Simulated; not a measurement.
**17O NMR of the central transition in LiMgVO₄**

Cell: a computed structure from the Materials Project (it need not be an observed phase), ions relaxed with PBE at fixed cell.

```
Li Mg V O
1.0
     2.85695   -4.35716    0.00000
     2.85695    4.35716    0.00000
     0.00000    0.00000    6.32334
Li Mg V O
2 2 2 8
Direct
  0.83800 0.16200 0.75000
  0.16200 0.83800 0.25000
  0.50000 0.50000 0.50000
  0.50000 0.50000 0.00000
  0.14580 0.85420 0.75000
  0.85420 0.14580 0.25000
  0.25855 0.74145 0.96814
  0.73399 0.77774 0.25000
  0.26601 0.22226 0.75000
  0.74145 0.25855 0.46814
  0.74145 0.25855 0.03186
  0.77774 0.73399 0.75000
  0.22226 0.26601 0.25000
  0.25855 0.74145 0.53186
```

Sites (sets of like atoms) are named by element and the number of their first atom in this list.

Level of theory: DFT, PBE, plane waves and PAW, scalar-relativistic, 420 eV cutoff, Γ-centred 5×5×4 k-points, Fermi–Dirac smearing 0.02 eV.

17O has I = 5/2 and Q = -25.58 mb (Pyykkö 2018); at 16.4 T its Larmor frequency is ν₀ = 94.7 MHz. Only the quadrupole interaction is simulated: positions count from each site's isotropic chemical shift, and J coupling is left out, as are shift anisotropy and dipolar coupling, which fast spinning averages.

(1) Give C_Q, η, the quadrupolar product P_Q = |C_Q|(1 + η²/3)^½, the second-order isotropic shift and the breadth of the pattern (fast magic-angle spinning) for each O site.

Answers

(1) 

| site | first shell | C_Q (MHz) | η | P_Q (MHz) | δ_QIS (ppm) | breadth (kHz) |
| --- | --- | --- | --- | --- | --- | --- |
| O7 | 1 V at 1.69 Å, 1 Li at 1.97 Å, 1 Mg at 2.11 Å; also 2 Li at 3.25 Å | -0.966 | 0.19 | 0.972 | -0.632 | 0.135 |
| O8 | 1 V at 1.76 Å, 1 Li at 2.12 Å, 2 Mg at 2.16 Å; also 1 Li at 3.12 Å | -1.50 | 0.35 | 1.54 | -1.58 | 0.344 |

δ_QIS = −(ν_Q²/30ν₀²)[I(I+1) − 3/4](1 + η²/3) × 10⁶ ppm with ν_Q = 3|C_Q|/[2I(2I−1)]; it falls as 1/B₀² in ppm, and the breadth as 1/B₀ in kHz.

At O7 and O8 V_zz points along its shortest bond, to V (within 8°) in each case.

The relaxation (4 steps) took 52 s of wall time (52 s of CPU time) and 0.56 GiB at its peak, on 1 thread of Arm Neoverse V1 (aarch64; 8 cores open to the job, memory cap 2.5 GiB, no GPU), a shared host with a load of 0.4 a core.
